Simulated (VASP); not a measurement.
Crystal: MgAl2C2.

```
Al Mg C
1.0
     3.37700    0.00000    0.00000
    -1.68850    2.92457    0.00000
     0.00000    0.00000    5.81700
Al Mg C
2 1 2
Cartesian
  1.6885 0.9749 3.6222
  0.0000 1.9497 2.1948
  0.0000 0.0000 0.0000
  1.6885 0.9749 1.5438
  0.0000 1.9497 4.2732
```

```yaml
Program: VASP 6.6.1
Task: single point
Functional: PBE
Potentials_or_basis: VASP PAW PBE potentials, release 64 (Al, Mg, C_s)
Cutoff: 900 eV
k_mesh: 16 × 16 × 9
Occupations: methfessel-paxton, width 0.1 eV
Spin: no spin polarisation
```

On this cell: pressure 2.9 GPa; largest force 3.083 eV/Å; band gap on the k mesh 1.59 eV, indirect (least direct gap 2.57 eV).

The same run follows on a disturbed copy (grid = ENCUT=900 k=16x16x9 ISMEAR=1 SIGMA=0.1 PREC=Accurate EDIFF=1e-08 LREAL=False ADDGRID=False LASPH=True; atoms moved at random, drawn with an rms of 0.1 Å):

```xyz
5
Lattice="3.3770 0.0000 0.0000 -1.6885 2.9246 0.0000 0.0000 0.0000 5.8170" Properties=species:S:1:pos:R:3 pbc="T T T"
Al    1.5456    0.9684    3.6711
Al    0.0899    1.9484    2.2563
Mg   -0.0055   -0.0688   -0.0412
C     1.6031    1.0511    1.6570
C    -0.0342    1.9806    4.2519
```

Problem. What does the disturbed cell give?

Solution. The energy moves by +97.5 meV/atom; pressure 8.3 GPa; largest force 5.402 eV/Å; band gap on the k mesh 1.39 eV, indirect (least direct gap 2.36 eV).

Forces in eV/Å, atoms in the order of the input:
```
Al   2.347 -0.081  2.769
Al  -3.597  1.443 -3.763
Mg  -0.075  0.141  0.743
C    1.980 -1.259 -0.372
C   -0.656 -0.244  0.624
```

Stress tensor (GPa, compression positive):
```
 9.78 -8.99  0.85
-8.99  6.78  0.73
 0.85  0.73  8.42
```

Caveats: an odd mesh through Γ misses points on the zone boundary, where band edges often lie; forces of over 1 eV/Å show positions far from the minimum, so gaps and moduli don't describe the material at rest (some runs).

Run times: of two timed runs behind this (PBE single point; inputs of 5 atoms), the shorter took 7.6 min of wall time and the longer 32 min, on one MPI rank of Intel Xeon Platinum 8488C (Sapphire Rapids). Launch command: `mpirun -np 1 vasp_std > vasp.out`. The hosts were shared with other jobs.
